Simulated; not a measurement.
Geometry optimisation: input, command and trajectory.

```yaml
crystal:
  lattice:
    - [2.7133455867, 0.0, 0.0]
    - [-1.3566727933, 2.3498262074, 0.0]
    - [0.0, 0.0, 4.1128176206]
  atoms:
    - { symbol: Li, position: [0.0, 0.0, 0.5] }
    - { symbol: Pt, position: [0.6666666667, 0.3333333333, 0.0] }
basis:
  ecutwfc: 420
kpoints:
  mp_grid: { grid: [18, 18, 10] }
hamiltonian:
  xc: pbe
scf:
  occupations: { method: gaussian, width: 0.1 }
output:
  forces: true
  stress: true
  eigenvalues: true
relax:
  adjacent_minimum: "off"
  f_tol: 0.01
  max_steps: 30
  cell: { stress_tol: 0.1, fix: [volume] }
```

```bash
dft run input.yaml --threads 1 --pin off --max-ram 2560MiB --backend cpu --events-out ev --progress --plain --runs-dir out
```

The calculation used an electronic-structure code, DFT PBE, scalar-relativistic, plane waves, PAW.

The volume is held at 0.94 times that of the relaxed cell.

Of 4 frames 3 are shown, positions in Å and forces in eV/Å; the SCF threshold varies from step to step. Steps run on the plane waves of an earlier cell, with a Pulay correction in the pressure. The basis is chosen afresh for the last frame, the zero of the energies, and at times for earlier ones too; energy and pressure step there, also at an unchanged geometry.

```xyz
2
Lattice="2.7133 0.0000 0.0000 -1.3567 2.3498 0.0000 0.0000 0.0000 4.1128" Properties=species:S:1:pos:R:3:forces:R:3 pbc="T T T" step=1 free_energy_over_end_meV_per_atom=0.71 pressure_GPa=8.23
Li    0.0000    0.0000    2.0564    0.0000    0.0000    0.0000
Pt    1.3567    0.7833    0.0000    0.0000    0.0000    0.0000
2
Lattice="2.7260 0.0000 0.0000 -1.3630 2.3607 0.0000 0.0000 0.0000 4.0749" Properties=species:S:1:pos:R:3:forces:R:3 pbc="T T T" step=2 free_energy_over_end_meV_per_atom=0.05 pressure_GPa=7.54
Li    0.0000    0.0000    2.0374    0.0000    0.0000    0.0000
Pt    1.3630    0.7869    0.0000    0.0000    0.0000    0.0000
2
Lattice="2.7237 0.0000 0.0000 -1.3618 2.3588 0.0000 0.0000 0.0000 4.0817" Properties=species:S:1:pos:R:3:forces:R:3 pbc="T T T" step=4 free_energy_over_end_meV_per_atom=0.00 pressure_GPa=7.66
Li    0.0000    0.0000    2.0409    0.0000    0.0000    0.0000
Pt    1.3618    0.7863    0.0000    0.0000    0.0000    0.0000
```

It took 36 s on 1 thread of Arm Neoverse V1, with other jobs on the host, peak memory 0.39 GiB.

Spin–orbit coupling is left out, which can shift energies with elements as heavy as these.